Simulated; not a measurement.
**SnS (Cmcm): a single-point run**

Aim: a sound single-point run of SnS (Cmcm). The structure is shown as the input types it.

The COD cell was measured well above room temperature, so it is larger than a cold one.

Method: DFT PBE, scalar-relativistic, plane waves, PAW.

## Step 1: The starting structure

It takes space group Cmcm (No. 63, orthorhombic). The conventional cell has a = 2.179 Å, b = 6.255 Å, c = 2.180 Å, α = 90.00°, β = 90.00°, γ = 90.00°. Around Sn (site symmetry m2m) lie 5 S at 1.38 to 1.55 Å. S (site symmetry m2m) is surrounded by 5 Sn at 1.38 to 1.55 Å.

Coordinates:

```cif
data_structure
_symmetry_space_group_name_H-M 'P 1'
_symmetry_Int_Tables_number 1
_cell_length_a 3.3119
_cell_length_b 3.3119
_cell_length_c 2.1796
_cell_angle_alpha 90.000
_cell_angle_beta 90.000
_cell_angle_gamma 141.583
_cell_volume 14.86
loop_
_atom_site_label
_atom_site_type_symbol
_atom_site_fract_x
_atom_site_fract_y
_atom_site_fract_z
_atom_site_occupancy
Sn1 Sn 0.87168 0.12832 0.25000 1
Sn2 Sn 0.12832 0.87168 0.75000 1
S1 S 0.65172 0.34828 0.25000 1
S2 S 0.34828 0.65172 0.75000 1
```

## Step 2: Running it

Contents of input.yaml:

```yaml
crystal:
  lattice:
    - [1.08965562, -3.12752754, 0.0]
    - [1.08965562, 3.12752754, 0.0]
    - [0.0, 0.0, 2.17959284]
  atoms:
    - { symbol: Sn, position: [0.8716774772, 0.1283225228, 0.25] }
    - { symbol: Sn, position: [0.1283225228, 0.8716774772, 0.75] }
    - { symbol: S, position: [0.6517217726, 0.3482782274, 0.25] }
    - { symbol: S, position: [0.3482782274, 0.6517217726, 0.75] }
basis:
  ecutwfc: 420
  ecutrho_ratio: 4
kpoints:
  mp_grid: { grid: [10, 10, 8] }
hamiltonian:
  xc: pbe
scf:
  occupations: { method: gaussian, width: 0.05 }
  max_iter: 75
output:
  forces: true
  stress: true
```

On the command line:

```bash
$ dft run input.yaml --threads 4 --pin off --max-ram 7168MiB --backend cpu --events-out ev --progress --plain --runs-dir out
```

What happens when this is run?

This run ends as converged. It gives a pressure of 5623 GPa and a largest force of 102.6 eV/Å, which is large; a structure far from rest gives such values too, whatever the setting.

The structure is shrunk by the factor 0.529 between bohr and ångström. The shortest distance in the input is 1.38 Å, between atoms 1 (Sn) and 3 (S).

What to do: give the lengths in the unit that the input reads.

One of the runs behind this, the PBE single point (4 atoms in its input), took 34 s of wall time on 4 threads of Arm Neoverse V2, with a peak memory of 1.1 GiB. The host was shared, so the time is rough. The program was a development build.
